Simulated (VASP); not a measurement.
Runs of VASP 6.6.1 on TlBr. It takes space group Fm-3m (No. 225, cubic). Conventional cell: a = 6.684 Å, b = 6.684 Å, c = 6.684 Å, α = 90.00°, β = 90.00°, γ = 90.00°. Tl (site symmetry m-3m) has 6 Br at 3.34 Å as nearest neighbours. Br (site symmetry m-3m) is surrounded by 6 Tl at 3.34 Å. The cell comes from a database or a generator and needn't be the stable form of this composition.

```tsv
task	level	potentials or basis	spin	cell	gap on the mesh (eV)	pressure (GPa)
electric field gradients	LDA	VASP PAW LDA potentials, release 64 (Tl_d, Br)	off	functional lda, volume scaled by 0.96, PAW files	(a)	-1.7
electric field gradients	r2SCAN	VASP PAW PBE potentials, release 64 (Tl_d, Br)	off	volume scaled by 1.06, crystal datasets	2.71	(b)
single point	PBE	VASP PAW PBE potentials, release 64 (Tl_d, Br)	non-collinear, zero start, SOC	as given	-	0.6
single point	r2SCAN	VASP PAW PBE potentials, release 64 (Tl_d, Br)	off	as given	2.52	0.0
```

Alike in all rows: k mesh 6 × 6 × 6; cutoff (eV) 520; smearing fermi-dirac 0.02 eV.

Task: Estimate the missing entries.

Result: (a) 1.79; (b) -1.0.

Caveats: spin-orbit coupling is left out, which as a rule narrows the gap of such compounds by several tenths of an eV (some runs); the PAW data sets were made with another functional, which shifts forces and pressure a little (some runs).

A k mesh can miss the band edges, and rows without SOC leave out spin-orbit coupling on Br, Tl.

Time and hardware: 4 timed runs behind this (inputs of 2 atoms) needed 27 s to 2.3 min of wall time each, on one MPI rank of Intel Xeon 6975P-C (Granite Rapids) or Intel Xeon Platinum 8259CL (Skylake/Cascade Lake). Of these: r2SCAN single point, 46 s; PBE single point with spin-orbit coupling, 2.3 min. The times give a sense of scale, and aren't a controlled comparison. The hosts were shared with other jobs, which can slow a run.
